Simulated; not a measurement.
BaGaSi: enthalpy under pressure, worked through

Level of theory: DFT PBE, scalar-relativistic, plane waves, PAW. Run with 420 eV cutoff, 12×12×8 k-mesh, Gaussian smearing of 0.10 eV, no spin polarisation.

Starting point, cell and atoms relaxed:

```
CELL_PARAMETERS angstrom
4.27016 0.00000 0.00000
-2.13508 3.69807 0.00000
0.00000 0.00000 5.13619
ATOMIC_POSITIONS crystal
Ba 0.00000 0.00000 0.00000
Ga 0.33333 0.66667 0.50000
Si 0.66667 0.33333 0.50000
```

Cell and atoms were relaxed at each target pressure within the start's symmetry (P-6m2), at zero temperature; other phases can be more stable under pressure. H = E + PV with P the target; E is the free energy at the smearing used, whose derivative the pressure is, per atom and counted from zero pressure. The mesh named is that at zero pressure; some other pressures ran on another.

| P (GPa) | V (Å³/atom) | E − E0 (meV) | H − H0 (meV) |
| --- | --- | --- | --- |
| 0 | 27.036 | 0.0 | 0.0 |
| 1 | 26.500 | 1.6 | 167.0 |
| 4 | 25.155 | 21.8 | 649.8 |
| 12 | 22.765 | 136.6 | 1841.7 |
| 25 | 20.232 | 422.5 | 3579.5 |
| 50 | 17.304 | 1086.7 | 6486.8 |

Problem. Thermodynamics gives dH/dP = V along a relaxed path. Integrate V over P by the trapezoid rule and compare with the computed enthalpies.

Solution. With 1 eV/Å³ = 160.22 GPa, each step adds the mean volume times ΔP / 160.22:
```
P (GPa)  ∫V dP (meV) H − H0 (meV) difference (meV)
      1        167.1         167.0               0.1
      4        650.7         649.8               0.8
     12       1847.1        1841.7               5.4
     25       3591.4        3579.5              12.0
     50       6519.9        6486.8              33.1
```

V(P) curves upward, so the trapezoid rule runs high; integrating a smooth curve through the same points puts that excess at about 34.7 meV at 50 GPa, against the 33.1 meV found.

Problem. At 50 GPa, how much of the enthalpy change is stored energy and how much is the PV term?

Solution. E rises by 1087 meV/atom and PV is 50 × 17.304 / 160.22 = 5400 meV/atom, so PV makes 83 % of ΔH. So between rival structures at high pressure a small difference in volume can outweigh the difference in energy: 1 % of this volume is worth 54.0 meV/atom at this pressure.

Problem. What bulk modulus do the lowest pressures give, and how is the compression shared among the axes?

Solution. From the pressures that the runs reached, -0.99 GPa (27.657 Å³) and 0.96 GPa (26.500 Å³), B = −ΔP/Δln V = 1.95 / 0.0427 = 46 GPa, a mean over that range. The linear compressibilities −Δln(length)/ΔP are 6.17 along a, 6.17 along b, 9.61 along c (in TPa⁻¹). With fixed angles they add up to 1/B: 21.94 against 21.94. Softest: c, at 44 % of the volume change per axis.

1 further run of this set didn't finish or converge.

Run times: 7 of the runs behind this (inputs of 3 atoms) took 34 s to 1.8 min of wall time each (median 64 s), on 1 to 2 threads of Intel Xeon 6975P-C (Granite Rapids), where recorded. Among them: PBE cell relaxation, 34 s on 2 threads. Some hosts were shared with other jobs. The program was a development build.
